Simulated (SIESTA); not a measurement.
The system is Te2Pd (Merenskyite).

```
Te Pd
1.0
     4.03650    0.00000    0.00000
    -2.01825    3.49571    0.00000
     0.00000    0.00000    5.12620
Te Pd
2 1
Direct
  0.66667 0.33333 0.75000
  0.33333 0.66667 0.25000
  0.00000 0.00000 0.00000
```

```yaml
Program: SIESTA 5.4.2
Task: relaxation of cell and atoms
Functional: PBE
Potentials_or_basis: PseudoDojo 0.4 standard (PBE files)
Basis: DZP (energy shift 0.003 Ry; two zetas on semicore shells)
Grid_cutoff: 1200 Ry
Energy_shift: 0.003 Ry
k_mesh: 6 × 6 × 4
Occupations: fermi-dirac, width 0.05 eV
Spin: no spin polarisation
```

At the start: pressure 9.7 GPa; volume 24.11 Å³/atom.

Task: Where does the relaxation end?

Result: Over 19 steps the energy falls by 79.3 meV/atom and the volume is 25.97 Å³/atom (+7.7 %); space group P-3m1 (No. 164, to 0.05 Å).

The path:
| step | energy change (eV) | largest force (eV/Å) | pressure (GPa) | volume (Å³) |
| --- | --- | --- | --- | --- |
| 1 | 0.0000 | 1.4176 | 9.69 | 72.33 |
| 2 | -0.1096 | 0.9375 | 7.02 | 73.12 |
| 3 | -0.2200 | 0.1118 | 2.35 | 74.96 |
| 4 | -0.2230 | 0.2289 | -0.35 | 76.72 |
| 5 | -0.2246 | 0.2318 | -0.70 | 77.35 |
| 6 | -0.2243 | 0.2372 | -0.77 | 77.44 |
| 7 | -0.2311 | 0.1266 | 0.29 | 76.51 |
| 8 | -0.2289 | 0.1838 | -1.13 | 78.16 |
| 9 | -0.2325 | 0.1483 | -0.66 | 77.71 |
| 10 | -0.2283 | 0.0719 | 1.70 | 75.70 |
| 11 | -0.2266 | 0.2241 | -0.96 | 77.87 |
| 12 | -0.2330 | 0.0542 | 1.16 | 76.26 |
| 13 | -0.2345 | 0.1532 | 0.86 | 77.31 |
| 14 | -0.2368 | 0.0831 | 0.02 | 78.07 |
| 15 | -0.2362 | 0.1157 | 0.57 | 77.54 |
| 16 | -0.2376 | 0.0049 | -0.07 | 77.93 |
| 17 | -0.2365 | 0.0603 | -0.60 | 78.47 |
| 18 | -0.2376 | 0.0168 | -0.20 | 78.24 |
| 19 | -0.2378 | 0.0011 | 0.02 | 77.91 |

Final structure:
```
CELL_PARAMETERS angstrom
4.11171 -0.00010 -0.00004
-2.05594 3.56079 0.00004
-0.00005 0.00003 5.32115
ATOMIC_POSITIONS crystal
Te 0.66668 0.33332 0.73690
Te 0.33332 0.66668 0.26310
Pd 0.00000 0.00000 0.00000
```

Caveat: the basis of atomic orbitals isn't converged, which shifts pressures, moduli and gaps.

Run time: the PBE cell relaxation behind this (3 atoms in its input) needed 20 min (wall time) on one thread of Intel Xeon 6975P-C (Granite Rapids). The command was `siesta < Te2Pd.fdf > Te2Pd.out 2>&1`. The host was shared with other jobs.
